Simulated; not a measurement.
Runs of the program on MnAu. It takes space group P4/mmm (No. 123, tetragonal). Conventional cell: a = 3.189 Å, b = 3.189 Å, c = 3.310 Å, α = 90.00°, β = 90.00°, γ = 90.00°. Au (site symmetry 4/mmm) is surrounded by 8 Mn at 2.80 Å and 4 Au at 3.19 Å. Mn (site symmetry 4/mmm) has 8 Au at 2.80 Å and 4 Mn at 3.19 Å as nearest neighbours. The cell comes from a database or a generator and needn't be the stable form of this composition.

```csv
level,U,gap on the mesh (eV),pressure (GPa),moment (μB)
r2SCAN+U,"Au d U = 6 eV, Mn d U = 6 eV",none,(b),4.81
r2SCAN,-,none,-1.3,4.40
r2SCAN+U,"Au d U = 8 eV, Mn d U = 8 eV",none,15.0,4.91
r2SCAN+U,"Au d U = 5 eV, Mn d U = 5 eV",none,9.6,(a)
r2SCAN+U,"Au d U = 3 eV, Mn d U = 3 eV",none,5.7,4.64
```

Alike in all rows: task single point; potentials or basis all-electron LAPW, scalar-relativistic; spin collinear, ferromagnetic start; cell as given; k mesh 6 × 6 × 6; cutoff (eV) 248; smearing fermi-dirac 0.05 eV; basis error allowed 0.001 eV/atom.

Task: Fill in the values left out.

Result: (a) 4.73; (b) 12.0.

Caveats: the k mesh is thin for a metal, which can move the energy by tens of meV per atom; the magnetic state may not be the lowest (some runs); U is the effective U less J, on atomic orbitals that reach past the spheres (some runs); the U is typed as a test and isn't derived for this compound (some runs).

A k mesh can miss the band edges, and the runs leave out spin-orbit coupling on Au.

A gap of «none» marks a metal or a gap under the smearing width.

Wall times with 2 atoms in the input: r2SCAN+U single point (4 runs), 30 to 37 s each; r2SCAN single point, 31 s. They ran on 2 threads of Arm Neoverse V2. Launch command: `dft run input.yaml --threads 2 --pin off --max-ram 6144MiB --backend cpu --events-out ev --progress --plain --runs-dir out`. Each time covers all that its run computed. The hosts were shared, and the program was a development build.
